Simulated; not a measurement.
# How far is PAW off for P$_{2}$W?

```
P W
1.0
     1.58245   -5.57995    0.00000
     1.58245    5.57995    0.00000
     0.00000    0.00000    4.97320
P W
4 2
Direct
  0.57010 0.42990 0.38330
  0.42990 0.57010 0.88330
  0.70200 0.29800 0.69970
  0.29800 0.70200 0.19970
  0.90686 0.09314 0.50000
  0.09314 0.90686 0.00000
```

Atom numbers follow the list: P1, P2, P3, P4, W5, W6.

The cell is COD entry 1537273, as deposited and not checked against the literature; nothing was relaxed.

No spin–orbit coupling, which matters for the heavy atoms here.

All numbers are computed: DFT, PBE, PAW with the program's default frozen-core files, scalar-relativistic; DFT, PBE, all-electron PAW with datasets made for the crystal, scalar-relativistic; DFT, PBE, all-electron LAPW, scalar-relativistic.

For PAW: a Γ-centred 9×9×6 k mesh, Fermi–Dirac smearing of 0.03 eV, cutoff 420 eV, no spin polarisation. The crystal-made all-electron datasets (AE datasets) take a cutoff of 320 eV at this cell. LAPW targets a basis error of 1 meV/atom. The runs share mesh, smearing and spin set-up. Plane-wave (PAW) pressures include the program's estimate of the Pulay term.

Stress and pressure are positive in compression.

Spin–orbit coupling is left out, which moves gradients at and beside heavy atoms by some per cent and at worst by a factor of two.

In a metal, gradients converge slowly with the k mesh: the values move by tens of per cent from one mesh to another, at times in sign, so only the comparison on one mesh counts.

Levels count from the Fermi level.

```json
{"quantity": "pressure (GPa)", "PAW": "3.65", "AE datasets": "3.66", "LAPW": "3.66"}
{"quantity": "stress xx (GPa)", "PAW": "3.72", "AE datasets": "3.75", "LAPW": "3.75"}
{"quantity": "stress yy (GPa)", "PAW": "3.77", "AE datasets": "3.76", "LAPW": "3.76"}
{"quantity": "stress zz (GPa)", "PAW": "3.46", "AE datasets": "3.46", "LAPW": "3.47"}
{"quantity": "force on P1, z (eV/Å)", "PAW": "-0.062", "AE datasets": "-0.063", "LAPW": "-0.063"}
{"quantity": "force on P3, y (eV/Å)", "PAW": "-0.115", "AE datasets": "-0.112", "LAPW": "-0.112"}
{"quantity": "force on W5, y (eV/Å)", "PAW": "0.046", "AE datasets": "0.050", "LAPW": "0.050"}
{"quantity": "highest filled level at C0 (eV)", "PAW": "-1.955", "AE datasets": "-1.954", "LAPW": "-1.954"}
{"quantity": "lowest empty level at C0 (eV)", "PAW": "0.096", "AE datasets": "0.095", "LAPW": "0.095"}
{"quantity": "highest filled level at Z (eV)", "PAW": "-0.214", "AE datasets": "-0.211", "LAPW": "-0.211"}
{"quantity": "lowest empty level at Z (eV)", "PAW": "0.948", "AE datasets": "0.949", "LAPW": "0.949"}
{"quantity": "highest filled level at Σ0 (eV)", "PAW": "-1.955", "AE datasets": "-1.954", "LAPW": "-1.954"}
{"quantity": "lowest empty level at Σ0 (eV)", "PAW": "0.096", "AE datasets": "0.095", "LAPW": "0.095"}
{"quantity": "field gradient Vzz at P1 (10²¹ V/m²)", "PAW": "1.76", "AE datasets": "1.73", "LAPW": "–"}
{"quantity": "field gradient Vzz at P3 (10²¹ V/m²)", "PAW": "4.58", "AE datasets": "4.56", "LAPW": "–"}
```

PAW's pressure differs from the LAPW value by about 0.01 GPa or less.

Timing: 3 timed runs behind this (inputs of 6 atoms) took 64 s to 3.3 min of wall time each, on 2 threads (processor not recorded). Launch command: `dft run input.yaml --threads 2 --pin off --max-ram 6144MiB --backend cpu --events-out ev --progress --plain --runs-dir out`. The program was a development build.
